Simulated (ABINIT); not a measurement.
# LaZn (Pm-3m) in ABINIT: reference runs

How does LaZn come out in PBE? The cell is run as given and disturbed.

All numbers are computed with ABINIT 10.8.3 (patched build); they aren't measurements. Logs are shortened: lines on timing, memory, paths and dates and some standing lists are left out, and cuts for length are marked. The log counts tension as positive stress, the text compression.

## (1) The structure

The structure is cubic, space group Pm-3m (No. 221). Conventional cell: a = 3.750 Å, b = 3.750 Å, c = 3.750 Å, α = 90.00°, β = 90.00°, γ = 90.00°. Around La (site symmetry m-3m) lie 8 Zn at 3.25 Å. Zn (site symmetry m-3m) is surrounded by 8 La at 3.25 Å.

## (2) Single point, PBE

Input file run.abi:

```
# Pseudopotentials
pp_dirpath "./"
pseudos "La.GGA_PBE-JTH.xml, Zn.GGA_PBE-JTH.xml"

# Structure
acell 3*1.0
rprim
     7.0864729673     0.0000000000     0.0000000000
     0.0000000000     7.0864729673     0.0000000000
     0.0000000000     0.0000000000     7.0864729673
ntypat 2
znucl 57 30
natom 2
typat 1 2
xred
     0.5000000000     0.5000000000     0.5000000000
     0.0000000000     0.0000000000     0.0000000000

# Plane-wave basis
ecut 22.0
pawecutdg 44.0

# k points
kptopt 1
ngkpt 7 7 7
nshiftk 1
shiftk 0.0 0.0 0.0

# Exchange and correlation
ixc 11

# Bands and occupations
nband 19
occopt 3
tsmear 0.05 eV

# SCF cycle
nstep 100
tolvrs 1.0e-9

# Output
iomode 3
prtwf 0
prtden 0
prteig 0
prtebands 0
```

Potentials or basis: JTH PAW PBE v2.0.

The run is started by

```
$ abinit run.abi > log 2>&1
```

run.abo:

```text
.Version 10.8.3 of ABINIT
 Symmetries : space group Pm -3 m (#221); Bravais cP (primitive cubic)
================================================================================
 Values of the parameters that define the memory need of the present run
     intxc =       0    ionmov =       0      iscf =      17    lmnmax =      32
     lnmax =       8     mgfft =      30  mpssoang =       4    mqgrid =    3001
     natom =       2  nloc_mem =       2    nspden =       1   nspinor =       1
    nsppol =       1      nsym =      48    n1xccc =       1    ntypat =       2
    occopt =       3   xclevel =       2
       mpw =        1775          nfft =       27000          nkpt =          20
 PAW method is used; the additional fine FFT grid is defined by:
   mgfftf=        45    nfftf =     91125
================================================================================
================================================================================

--------------------------------------------------------------------------------
------------- Echo of variables that govern the present computation ------------
--------------------------------------------------------------------------------
 -outvars: echo values of preprocessed input variables --------
            acell      1.0000000000E+00  1.0000000000E+00  1.0000000000E+00 Bohr
              amu      1.38905500E+02  6.53900000E+01
             ecut      2.20000000E+01 Hartree
              ixc          11
         kptrlatt        7    0    0      0    7    0      0    0    7
          kptrlen      4.96053108E+01
            natom           2
            nband          19
            ngfft          30      30      30
          ngfftdg          45      45      45
             nkpt          20
            nstep         100
             nsym          48
           ntypat           2
           occopt           3
        pawecutdg      4.40000000E+01 Hartree
         pawxcdev           0
           prtden           0
        prtebands           0
           prteig           0
            prtwf           0
            rprim      7.0864729673E+00  0.0000000000E+00  0.0000000000E+00
                       0.0000000000E+00  7.0864729673E+00  0.0000000000E+00
                       0.0000000000E+00  0.0000000000E+00  7.0864729673E+00
          spgroup         221
           tolvrs      1.00000000E-09
           tsmear      1.83746611E-03 Hartree
            typat      1  2
           useylm           1
           xangst      1.8749999987E+00  1.8749999987E+00  1.8749999987E+00
                       0.0000000000E+00  0.0000000000E+00  0.0000000000E+00
            xcart      3.5432364836E+00  3.5432364836E+00  3.5432364836E+00
                       0.0000000000E+00  0.0000000000E+00  0.0000000000E+00
             xred      5.0000000000E-01  5.0000000000E-01  5.0000000000E-01
                       0.0000000000E+00  0.0000000000E+00  0.0000000000E+00
            znucl       57.00000   30.00000

================================================================================

 chkinp: Checking input parameters for consistency.

[... 138 lines left out ...]
    2     -0.00000000000000    -0.00000000000000    -0.00000000000000
 frms,max,avg= 0.0000000E+00 0.0000000E+00   0.000E+00  0.000E+00  0.000E+00 h/b

 cartesian forces (eV/Angstrom) at end:
    1     -0.00000000000000    -0.00000000000000    -0.00000000000000
    2     -0.00000000000000    -0.00000000000000    -0.00000000000000
 frms,max,avg= 0.0000000E+00 0.0000000E+00   0.000E+00  0.000E+00  0.000E+00 e/A
 length scales=  1.000000000000  1.000000000000  1.000000000000 bohr
              =  0.529177210544  0.529177210544  0.529177210544 angstroms
 Fermi (or HOMO) energy (hartree) =   0.21380   Average Vxc (hartree)=  -0.37153
 Eigenvalues (hartree) for nkpt=  20  k points:
 kpt#   1, nband= 19, wtk=  0.00292, kpt=  0.0000  0.0000  0.0000 (reduced coord)
  -0.99223   -0.38069   -0.38069   -0.38069   -0.04168   -0.04168   -0.03645   -0.03645
  -0.03645   -0.00645    0.20008    0.20008    0.27951    0.27951    0.27951    0.28502
   0.28502    0.28502    0.29435
      occupation numbers for kpt#   1
   2.00000    2.00000    2.00000    2.00000    2.00000    2.00000    2.00000    2.00000
   2.00000    2.00000    1.99886    1.99886    0.00000    0.00000    0.00000    0.00000
   0.00000    0.00000    0.00000
 prteigrs : prtvol=0 or 1, do not print more k-points.

--- !EnergyTerms
iteration_state     : {dtset: 1, }
comment             : Components of total free energy in Hartree
kinetic             :  1.63346479657242E+01
hartree             :  2.14468783032128E+01
xc                  : -1.22664216757785E+01
Ewald energy        : -6.79883302029234E+01
psp_core            :  4.64018357169788E+00
local_psp           : -7.60344219454624E+01
PAW spherical_terms :  1.75269866637811E+01
internal            : -9.63404773197482E+01
'-kT*entropy'       : -5.93123321079256E-04
total_energy        : -9.63410704430693E+01
total_energy_eV     : -2.62157407917762E+03
...

--- !EnergyTermsDC
iteration_state     : {dtset: 1, }
comment             : '"Double-counting" decomposition of free energy'
band_energy         : -4.01788618396691E+00
Ewald energy        : -6.79883302029234E+01
psp_core            :  4.64018357169788E+00
xc_dc               : -2.30845746950916E+01
PAW spherical_terms : -5.88986964092192E+00
internal            : -9.63404771512059E+01
'-kT*entropy'       : -5.93123321079256E-04
total_energy_dc     : -9.63410702745270E+01
total_energy_dc_eV  : -2.62157407459135E+03
...

--- !EnergyTermsWithPAWCore
iteration_state     : {dtset: 1, }
comment             : 'Components of total free energy, including PAW core contributions'
Total energy        : -1.02895456783905E+04
Total energy DC     : -1.02895456782220E+04
Total energy (eV)   : -2.79992801750350E+05
Total energy DC (eV): -2.79992801745764E+05
...

 Cartesian components of stress tensor (hartree/bohr^3)
  sigma(1 1)= -2.44558053E-05  sigma(3 2)=  0.00000000E+00
  sigma(2 2)= -2.44558053E-05  sigma(3 1)=  0.00000000E+00
  sigma(3 3)= -2.44558053E-05  sigma(2 1)=  0.00000000E+00

-Cartesian components of stress tensor (GPa)         [Pressure=  7.1951E-01 GPa]
- sigma(1 1)= -7.19514633E-01  sigma(3 2)=  0.00000000E+00
- sigma(2 2)= -7.19514633E-01  sigma(3 1)=  0.00000000E+00
- sigma(3 3)= -7.19514633E-01  sigma(2 1)=  0.00000000E+00

== END DATASET(S) ==============================================================
================================================================================

 -outvars: echo values of variables after computation  --------
            acell      1.0000000000E+00  1.0000000000E+00  1.0000000000E+00 Bohr
           etotal     -9.6341070275E+01
            fcart     -0.0000000000E+00 -0.0000000000E+00 -0.0000000000E+00
                      -0.0000000000E+00 -0.0000000000E+00 -0.0000000000E+00
            rprim      7.0864729673E+00  0.0000000000E+00  0.0000000000E+00
                       0.0000000000E+00  7.0864729673E+00  0.0000000000E+00
                       0.0000000000E+00  0.0000000000E+00  7.0864729673E+00
           strten     -2.4455805288E-05 -2.4455805288E-05 -2.4455805288E-05
                       0.0000000000E+00  0.0000000000E+00  0.0000000000E+00
           xangst      1.8749999987E+00  1.8749999987E+00  1.8749999987E+00
                       0.0000000000E+00  0.0000000000E+00  0.0000000000E+00
             xred      5.0000000000E-01  5.0000000000E-01  5.0000000000E-01
                       0.0000000000E+00  0.0000000000E+00  0.0000000000E+00
 Calculation completed.
```

Wall time 28 s (1 thread of Arm Neoverse V2, shared host); peak memory 0.13 GiB.

Results:

```
Free energy                                           : -2621.5741 eV
Pressure                                              : 0.7 GPa
Band gap on the k mesh                                : none (metal or under the smearing width)
Valence electrons inside the program's atomic spheres : La 7.95; Zn 10.73
```

## (3) Single point, PBE (atoms moved at random, drawn with an rms of 0.05 Å)

run.abi: that of step 2 with these lines changed.

```diff
@@ -15,4 +15,7 @@
 xred
-     0.5000000000     0.5000000000     0.5000000000
-     0.0000000000     0.0000000000     0.0000000000
+     0.4984810000     0.4986120000     0.4991520000
+    -0.0059290000     0.0048500000    -0.0075370000
+chkprim 0
+chksymtnons 0
+tolsym 1.0e-6
 
@@ -34,3 +37,3 @@
 occopt 3
-tsmear 0.05 eV
+tsmear 0.00183747
 
@@ -46 +49,2 @@
 prtebands 0
+enunit 1
```

Potentials or basis: JTH PAW PBE v2.0.

The run is started by

```
$ abinit run.abi > log 2>&1
```

run.abo:

```text
.Version 10.8.3 of ABINIT
 Symmetries : space group P1 (#  1); Bravais aP (primitive triclinic)
================================================================================
 Values of the parameters that define the memory need of the present run
     intxc =       0    ionmov =       0      iscf =      17    lmnmax =      32
     lnmax =       8     mgfft =      30  mpssoang =       4    mqgrid =    3001
     natom =       2  nloc_mem =       2    nspden =       1   nspinor =       1
    nsppol =       1      nsym =       1    n1xccc =       1    ntypat =       2
    occopt =       3   xclevel =       2
       mpw =        1775          nfft =       27000          nkpt =         172
 PAW method is used; the additional fine FFT grid is defined by:
   mgfftf=        45    nfftf =     91125
================================================================================
================================================================================

--------------------------------------------------------------------------------
------------- Echo of variables that govern the present computation ------------
--------------------------------------------------------------------------------
 -outvars: echo values of preprocessed input variables --------
            acell      1.0000000000E+00  1.0000000000E+00  1.0000000000E+00 Bohr
              amu      1.38905500E+02  6.53900000E+01
          chkprim           0
      chksymtnons           0
             ecut      2.20000000E+01 Hartree
           enunit           1
                       outvar_i_n : Printing only first  50 k-points.
              ixc          11
                       outvar_i_n : Printing only first  50 k-points.
         kptrlatt        7    0    0      0    7    0      0    0    7
          kptrlen      4.96053108E+01
            natom           2
            nband          19
            ngfft          30      30      30
          ngfftdg          45      45      45
             nkpt         172
            nstep         100
             nsym           1
           ntypat           2
                       prtocc : prtvol=0, do not print more k-points.
           occopt           3
        pawecutdg      4.40000000E+01 Hartree
         pawxcdev           0
           prtden           0
        prtebands           0
           prteig           0
            prtwf           0
            rprim      7.0864729673E+00  0.0000000000E+00  0.0000000000E+00
                       0.0000000000E+00  7.0864729673E+00  0.0000000000E+00
                       0.0000000000E+00  0.0000000000E+00  7.0864729673E+00
          spgroup           1
           tolsym      1.00000000E-06
[... 162 lines left out ...]
 kpt#   1, nband= 19, wtk=  0.00292, kpt=  0.0000  0.0000  0.0000 (reduced coord)
 -26.99979  -10.35937  -10.35894  -10.35881   -1.13496   -1.13480   -0.99302   -0.99249
  -0.99248   -0.17517    5.44262    5.44317    7.60607    7.60652    7.60677    7.75593
   7.75594    7.75597    8.01000
 prteigrs : prtvol=0 or 1, do not print more k-points.

--- !EnergyTerms
iteration_state     : {dtset: 1, }
comment             : Components of total free energy in Hartree
kinetic             :  1.63348916598262E+01
hartree             :  2.14505242172101E+01
xc                  : -1.22665927220119E+01
Ewald energy        : -6.79843071727376E+01
psp_core            :  4.64018357169788E+00
local_psp           : -7.60420670665741E+01
PAW spherical_terms :  1.75269447741161E+01
internal            : -9.63404227384733E+01
'-kT*entropy'       : -5.92570677079371E-04
total_energy        : -9.63410153091504E+01
total_energy_eV     : -2.62157257890726E+03
...

--- !EnergyTermsDC
iteration_state     : {dtset: 1, }
comment             : '"Double-counting" decomposition of free energy'
band_energy         : -4.01824976519578E+00
Ewald energy        : -6.79843071727376E+01
psp_core            :  4.64018357169788E+00
xc_dc               : -2.30881660598669E+01
PAW spherical_terms : -5.88987451844748E+00
internal            : -9.63404139445499E+01
'-kT*entropy'       : -5.92570677079371E-04
total_energy_dc     : -9.63410065152269E+01
total_energy_dc_eV  : -2.62157233961241E+03
...

--- !EnergyTermsWithPAWCore
iteration_state     : {dtset: 1, }
comment             : 'Components of total free energy, including PAW core contributions'
Total energy        : -1.02895456232566E+04
Total energy DC     : -1.02895456144627E+04
Total energy (eV)   : -2.79992800250079E+05
Total energy DC (eV): -2.79992800010785E+05
...

 Cartesian components of stress tensor (hartree/bohr^3)
  sigma(1 1)= -2.50400933E-05  sigma(3 2)=  5.12168900E-07
  sigma(2 2)= -2.50636525E-05  sigma(3 1)= -4.29823870E-07
  sigma(3 3)= -2.49100402E-05  sigma(2 1)=  2.90507310E-07

-Cartesian components of stress tensor (GPa)         [Pressure=  7.3566E-01 GPa]
- sigma(1 1)= -7.36704980E-01  sigma(3 2)=  1.50685293E-02
- sigma(2 2)= -7.37398114E-01  sigma(3 1)= -1.26458549E-02
- sigma(3 3)= -7.32878684E-01  sigma(2 1)=  8.54702015E-03

== END DATASET(S) ==============================================================
================================================================================

 -outvars: echo values of variables after computation  --------
            acell      1.0000000000E+00  1.0000000000E+00  1.0000000000E+00 Bohr
           etotal     -9.6341006515E+01
            fcart     -7.4234400446E-04  1.0600359556E-03 -1.1314432154E-03
                       7.4234400446E-04 -1.0600359556E-03  1.1314432154E-03
            rprim      7.0864729673E+00  0.0000000000E+00  0.0000000000E+00
                       0.0000000000E+00  7.0864729673E+00  0.0000000000E+00
                       0.0000000000E+00  0.0000000000E+00  7.0864729673E+00
           strten     -2.5040093310E-05 -2.5063652468E-05 -2.4910040161E-05
                       5.1216890014E-07 -4.2982387012E-07  2.9050731004E-07
           xangst      1.8693037487E+00  1.8697949987E+00  1.8718199987E+00
                      -2.2233749985E-02  1.8187499988E-02 -2.8263749981E-02
             xred      4.9848100000E-01  4.9861200000E-01  4.9915200000E-01
                      -5.9290000000E-03  4.8500000000E-03 -7.5370000000E-03
 Calculation completed.
```

Wall time 2.8 min (1 thread of Arm Neoverse V2, shared host); peak memory 0.34 GiB.

What came out:

```
Free energy                                           : -2621.5723 eV
Pressure                                              : 0.7 GPa
Largest force                                         : 0.088 eV/Å
Band gap on the k mesh                                : none (metal or under the smearing width)
Valence electrons inside the program's atomic spheres : La 7.93; Zn 10.73
```

Forces on the atoms (eV/Å):
```
La  -0.038  0.055 -0.058
Zn   0.038 -0.055  0.058
```

Levels at points of the mesh, in eV from the Fermi level:
```csv
k point,band 8,band 9,band 10,band 11,band 12,band 13,band 14,band 15
"(0.00, 0.00, 0.00)",-6.81,-6.81,-5.99,-0.37,-0.37,1.79,1.79,1.79
```

The run has no spin-orbit coupling, so splittings on La are missing.
